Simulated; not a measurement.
**LaGe: Al on a La site**

All numbers are calculated (PBE, no spin polarisation, no spin-orbit coupling; PAW set soft_2, 420 eV, k-mesh 3×2×2 shifted by half a step), not measured.

The relaxed host crystal (no gap at this level of theory):

```cif
data_structure
_symmetry_space_group_name_H-M 'P 1'
_symmetry_Int_Tables_number 1
_cell_length_a 7.2794
_cell_length_b 7.2794
_cell_length_c 6.8016
_cell_angle_alpha 90.000
_cell_angle_beta 90.000
_cell_angle_gamma 143.201
_cell_volume 215.89
loop_
_atom_site_label
_atom_site_type_symbol
_atom_site_fract_x
_atom_site_fract_y
_atom_site_fract_z
_atom_site_occupancy
La1 La 0.95214 0.04786 0.75000 1
La2 La 0.04786 0.95214 0.25000 1
La3 La 0.77477 0.22523 0.25000 1
La4 La 0.22523 0.77477 0.75000 1
Ge1 Ge 0.59861 0.40139 0.55413 1
Ge2 Ge 0.40139 0.59861 0.05413 1
Ge3 Ge 0.40139 0.59861 0.44587 1
Ge4 Ge 0.59861 0.40139 0.94587 1
```

Supercell of 32 atoms, rows of the matrix [[-2,-1,0],[0,1,1],[0,1,-1]] times the cell vectors; Al on a La site at (0.952, 0.048, 0.750) in fractions of the cell above. Atoms are relaxed at the host's cell, from a start shaken by 0.03 Å near the defect.

How does the lattice relax around the defect?

Nearest atoms to the Al atom: in the perfect crystal Ge 3.17 Å, Ge 3.17 Å, Ge 3.17 Å, Ge 3.17 Å, Ge 3.34 Å, Ge 3.34 Å, Ge 3.34 Å, Ge 3.34 Å; relaxed Ge 2.85 Å, Ge 2.85 Å, Ge 2.90 Å, Ge 2.90 Å, La 3.41 Å, La 3.45 Å, La 3.45 Å, La 3.69 Å.

```
charge  gap of the cell on the mesh (eV)
     0                              0.00
```

Formation energy of the neutral defect: 2.29 eV, taking atoms from and to the elements' standard states (no corrections for gases), so it belongs to those chemical potentials alone.

Caveats: small supercell, so energies and levels can be off by tenths of an eV; one random start near the defect, so other minima are possible.

Wall times, where recorded: PBE single point (32 atoms), 31 s; PBE cell relaxation (8 atoms), 76 s; PBE relaxation (32 atoms), 6.8 min. They ran on 8 threads of Arm Neoverse V1. Launch command: `dft run input.yaml --threads 8 --pin off --max-ram 14336MiB --backend cpu --events-out ev --progress --plain --runs-dir out`. Each time covers all that its run computed. The machines were shared with other jobs. The program was a development build.
